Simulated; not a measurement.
Runs of the program on Ta2O5. The structure is monoclinic, space group P2/m (No. 10). The conventional cell has a = 3.841 Å, b = 3.863 Å, c = 6.778 Å, α = 90.00°, β = 105.57°, γ = 90.00°. Ta (site symmetry m) is surrounded by 5 O at 1.90 to 2.00 Å. Around O (site symmetry 2/m) lie 2 Ta at 1.90 Å. O (site symmetry m) has 3 Ta at 1.98 to 2.21 Å as nearest neighbours. Around O (site symmetry m) lie 2 Ta at 1.93 Å. The cell comes from a database or a generator and needn't be the stable form of this composition.

```tsv
task	level	cell	points for each segment of the path	gap on the mesh (eV)	pressure (GPa)	relaxed volume (Å³/atom)	largest force (eV/Å)
relaxation of cell and atoms	PBEsol	relaxed	-	2.21	0.0	13.77	-
band structure	BLYP	as given	10	2.37	(b)	-	0.12
relaxation of cell and atoms	revPBE	relaxed	-	2.28	0.0	14.27	-
band structure	RPBE	as given	10	(a)	(c)	-	0.12
```

Alike in all rows: potentials or basis built-in PAW; no spin polarisation; k mesh 7 × 7 × 4; cutoff (eV) 420; smearing fermi-dirac 0.05 eV.

Fill in the values left out.

(a) 2.38; (b) 8.9; (c) 7.8.

Caveats: spin-orbit coupling is left out, which moves the levels of the heavy elements; the PAW data sets come from PBE, with cores solved anew for the run's functional, which leaves a small shift of forces and pressure; odd divisions of the mesh miss points on the zone boundary, where band edges often lie, so the gap on the mesh can be too wide (some runs); the plane-wave basis is chosen anew once the cell has moved, so the energies of steps on either side of that aren't comparable (some runs); the k mesh misses the band edges, so the gap on the mesh is wider than the one along the path (some runs).

A k mesh can miss the band edges, and the runs leave out spin-orbit coupling on Ta.

Runs at the PBE level aren't shown here.

Wall time of the runs with 7 atoms in the input: RPBE band structure, 8.1 s; BLYP band structure, 12 s; PBEsol cell relaxation, 32 s; revPBE cell relaxation, 47 s. They ran on 4 threads of Arm Neoverse N1 or Arm Neoverse V2. Launch command: `dft run input.yaml --threads 4 --pin off --max-ram 11264MiB --backend cpu --events-out ev --progress --plain --runs-dir out`. The times give a sense of scale, and aren't a controlled comparison. The hosts were shared, so the times are rough. The program was a development build.
